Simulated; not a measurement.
Equation of state of CsBrF₆ and its gap

A database entry relaxed whole under r2SCAN (R-3):

```
Cs Br F
1.0
     3.94383    2.27697    2.66914
    -3.94383    2.27697    2.66914
     0.00000   -4.55395    2.66914
Cs Br F
1 1 6
Direct
  0.50000 0.50000 0.50000
  0.00000 0.00000 0.00000
  0.07634 0.80963 0.70086
  0.70086 0.07634 0.80963
  0.80963 0.70086 0.07634
  0.92366 0.19037 0.29914
  0.29914 0.92366 0.19037
  0.19037 0.29914 0.92366
```

The cell was scaled uniformly, its shape held, and the atoms relaxed at each volume with plane-wave PAW DFT (r2SCAN, 500 eV, 6×6×6 Γ-centred mesh, fermi-dirac occupations of width 0.020 eV; no spin, no spin-orbit coupling). One row is withheld.

```
volume (Å³/atom)  energy over the lowest (meV/atom)  pressure (GPa)  gap over mesh and path (eV)
          16.898                                3.2            1.04                        4.308
          17.258                                1.3            0.62                        4.315
          17.617                                0.3            0.27                        4.323
          17.977                                0.0           -0.02                        4.331
          18.336                                  ?               ?                            ?
          18.696                                1.3           -0.50                        4.350
          19.055                                2.5           -0.70                        4.347
```

Q: Fit the pressures of the other rows to the third-order Birch-Murnaghan form.

A: With f = [(V₀/V)^(2/3) − 1]/2 and P = 3B₀f(1 + 2f)^(5/2)[1 + 3(B₀′ − 4)f/2], least squares gives V₀ = 17.94 Å³ an atom, B₀ = 14.2 GPa and B₀′ = 6.8; the rows miss the fit by less than 0.01 GPa. The slope of the energies differs from these pressures by 0.06 GPa.

Q: How does the gap move with volume?

A: It runs from 4.31 eV at the smallest volume to 4.35 eV at the largest, not along one parabola, so no one slope is given.

Q: What does the withheld row hold?

A: The fit gives -0.28 GPa at 18.336 Å³; the run gave -0.29 GPa and 0.4 meV an atom. Its gap is 4.341 eV.

Caveats: the shape of the cell was held, so B₀ is an upper bound where the axes differ in stiffness; 0 K, fixed nuclei; the symmetry was kept, and this need not be the phase that is stable at 0 K; one mesh for all volumes; r2SCAN gaps lie as a rule under measured ones; no spin-orbit coupling, which narrows gaps of heavier elements; pressure is positive in compression.

Timing: 8 timed runs behind this (inputs of 8 atoms) took 31 to 95 s of wall time each (median 80 s), on 2 threads of Arm Neoverse V1. Launch command: `dft run input.yaml --threads 2 --pin off --max-ram 5632MiB --backend cpu --events-out ev --progress --plain --runs-dir out`. The hosts were shared with other jobs. The program was a development build.
